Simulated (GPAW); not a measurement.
BaO2:

```
CELL_PARAMETERS angstrom
-1.90080 1.90080 3.38930
1.90080 -1.90080 3.38930
1.90080 1.90080 -3.38930
ATOMIC_POSITIONS crystal
Ba 0.00000 0.00000 0.00000
O 0.60930 0.60930 0.00000
O 0.39070 0.39070 0.00000
```

Program: GPAW 26.7.0. Alike in all runs: task band structure; no spin polarisation; cell as given; k mesh 10 × 10 × 10; cutoff (eV) 800; smearing fermi-dirac 0.05 eV.

Order these runs on this cell by their pressure, lowest first.
A. level RPBE; potentials or basis the program's PAW data sets (release 1.2.1) made for this functional, pw; band points 60
B. level LDA; potentials or basis the program's PAW data sets (release 1.2.1) made for this functional, pw; band points 60
C. level PBEsol; potentials or basis PAW data sets generated in the run's folder for this functional, pw; band points 100

B (-3.9 GPa), C (-0.5 GPa), A (7.6 GPa).

Runs at the PBE level aren't shown here.

Time and hardware: 3 timed runs behind this (inputs of 3 atoms) took 3.1 to 6.5 min of wall time each, on one thread of Arm Neoverse N1 or Arm Neoverse V1. The hosts were shared with other jobs.
